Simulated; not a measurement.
**How much do the gradients of Al2O3 with Mn replacing Al depend on the method?**

Cell: a supercell of Al2O3 (corundum type, R-3c) built from a refined structure from the COD, with the ions relaxed around the defect (PBE).

Space group R3:H (No. 146); a = 9.5210, c = 12.9956 Å, γ = 120.00°.

| site | Wyckoff | site symmetry | x | y | z |
| --- | --- | --- | --- | --- | --- |
| Mn | 3a | 3. | 0.0000 | 0.0000 | 0.3483 |
| Al2 | 9b | 1 | 0.1654 | 0.8339 | 0.6863 |
| Al5 | 3a | 3. | 0.0000 | 0.9999 | 0.1436 |
| Al6 | 9b | 1 | 0.1656 | 0.8300 | 0.4828 |
| Al9 | 3a | 3. | 0.0000 | 0.0000 | 0.6483 |
| Al10 | 9b | 1 | 0.8319 | 0.1695 | 0.3150 |
| Al13 | 3a | 3. | 0.0000 | 0.0000 | 0.8519 |
| Al14 | 9b | 1 | 0.8341 | 0.1664 | 0.5200 |
| O17 | 9b | 1 | 0.8199 | 0.9869 | 0.5836 |
| O18 | 9b | 1 | 0.3194 | 0.4868 | 0.5842 |
| O19 | 9b | 1 | 0.1545 | 0.1517 | 0.2502 |
| O20 | 9b | 1 | 0.3194 | 0.9869 | 0.5836 |
| O29 | 9b | 1 | 0.1782 | 0.0113 | 0.4161 |
| O30 | 9b | 1 | 0.6802 | 0.5150 | 0.4175 |
| O31 | 9b | 1 | 0.8471 | 0.8464 | 0.7506 |
| O32 | 9b | 1 | 0.6812 | 0.0153 | 0.4178 |

One atom of each set is listed; the run and its k-mesh use a cell of 40 atoms with edges of 7.00, 7.00, 7.00 Å.

First run. Method: Kohn–Sham DFT, PBE, plane waves and PAW, scalar-relativistic, collinear spin, 420 eV cutoff, Γ-centred 3×3×3 k-points, Fermi–Dirac smearing 0.01 eV, cell charge +1. Start moments as typed (μB): 3 on each Mn, none on the rest.

```json
{"site": "Mn", "V_zz (10²¹ V/m²)": "0.17", "η": "0.03", "m (μB)": "2.39"}
{"site": "Al2", "V_zz (10²¹ V/m²)": "0.56", "η": "0.59", "m (μB)": "0.00"}
{"site": "Al5", "V_zz (10²¹ V/m²)": "1.22", "η": "0.00", "m (μB)": "0.00"}
{"site": "Al6", "V_zz (10²¹ V/m²)": "-0.56", "η": "0.85", "m (μB)": "0.00"}
{"site": "Al10", "V_zz (10²¹ V/m²)": "0.54", "η": "0.99", "m (μB)": "0.00"}
{"site": "Al14", "V_zz (10²¹ V/m²)": "1.20", "η": "0.50", "m (μB)": "0.00"}
{"site": "O17", "V_zz (10²¹ V/m²)": "-3.71", "η": "0.56", "m (μB)": "0.00"}
{"site": "O18", "V_zz (10²¹ V/m²)": "-3.71", "η": "0.51", "m (μB)": "0.00"}
{"site": "O19", "V_zz (10²¹ V/m²)": "-4.95", "η": "0.99", "m (μB)": "0.00"}
{"site": "O20", "V_zz (10²¹ V/m²)": "-4.07", "η": "0.57", "m (μB)": "0.00"}
{"site": "O29", "V_zz (10²¹ V/m²)": "5.86", "η": "0.74", "m (μB)": "0.04"}
{"site": "O30", "V_zz (10²¹ V/m²)": "-3.91", "η": "0.46", "m (μB)": "0.00"}
{"site": "O31", "V_zz (10²¹ V/m²)": "-3.85", "η": "0.55", "m (μB)": "0.00"}
{"site": "O32", "V_zz (10²¹ V/m²)": "-3.62", "η": "0.47", "m (μB)": "0.00"}
```

Second run. The same atoms and settings, except that a Hubbard term is added (U = 3.9 eV on Mn d).

Question: Given the first result, estimate the second.

Answer: 

| site | V_zz | η | change of V_zz | m (μB) |
| --- | --- | --- | --- | --- |
| Mn | 0.26 | 0.02 | +0.09 | 2.64 |
| Al2 | 0.56 | 0.59 | 0.00 | 0.00 |
| Al5 | 1.21 | 0.00 | -0.01 | 0.00 |
| Al6 | -0.55 | 0.82 | +0.01 | 0.00 |
| Al10 | 0.55 | 0.98 | +0.01 | 0.00 |
| Al14 | 1.20 | 0.51 | 0.00 | 0.00 |
| O17 | -3.73 | 0.55 | -0.02 | 0.00 |
| O18 | -3.70 | 0.51 | +0.01 | 0.00 |
| O19 | 5.25 | 0.97 | – | -0.03 |
| O20 | -4.06 | 0.57 | +0.01 | 0.00 |
| O29 | 6.68 | 0.71 | +0.82 | -0.01 |
| O30 | -3.92 | 0.44 | -0.01 | 0.00 |
| O31 | -3.84 | 0.56 | +0.01 | 0.00 |
| O32 | -3.55 | 0.49 | +0.07 | 0.00 |

The largest change of V_zz along a kept axis is on O29, from 5.86 to 6.68. In per cent, |V_zz| changes by -2 to +2 on Al, -2 to +14 on O (all sites that start above 0.5, bar those whose gradient vanishes or changes sign or whose main axis turns by over 40°). On O19 the largest principal value lies along another axis in the second run, so the two V_zz can't be compared directly. The table leaves out 2 of the 16 sites, with |V_zz| up to 0.54; their tensors move by 0.01 at most along any direction. The statements above cover all sites. The absolute magnetisation of the cell goes from 3.3 to 3.6 μB.

The defect repeats with the cell of 40 atoms, so it feels its images: sites between two images don't show the values beside a lone defect, and zeros or small values of η there can come from the images' arrangement. Al and O carry a gradient in the pure host already, so the values there aren't the defect's effect alone. A uniform background compensates the cell's charge.
For the first run: The centre was started off its lattice site, so that it could distort. The cell keeps the host's lattice, where the PBE pressure is 11 GPa (in a charged cell this depends on the convention for the mean potential).
For the second run: The cell keeps the host's lattice, where the PBE+U pressure is 11 GPa (in a charged cell this depends on the convention for the mean potential).

Run times: of two timed runs behind this (inputs of 40 atoms), the shorter took 1.7 min of wall time and the longer 3.2 min, on 4 threads of Arm Neoverse V2. Launch command: `dft run input.yaml --threads 4 --pin off --max-ram 8192MiB --backend cpu --events-out ev --progress --plain --runs-dir out`. The machines were shared, so the times are rough. The program was a development build.
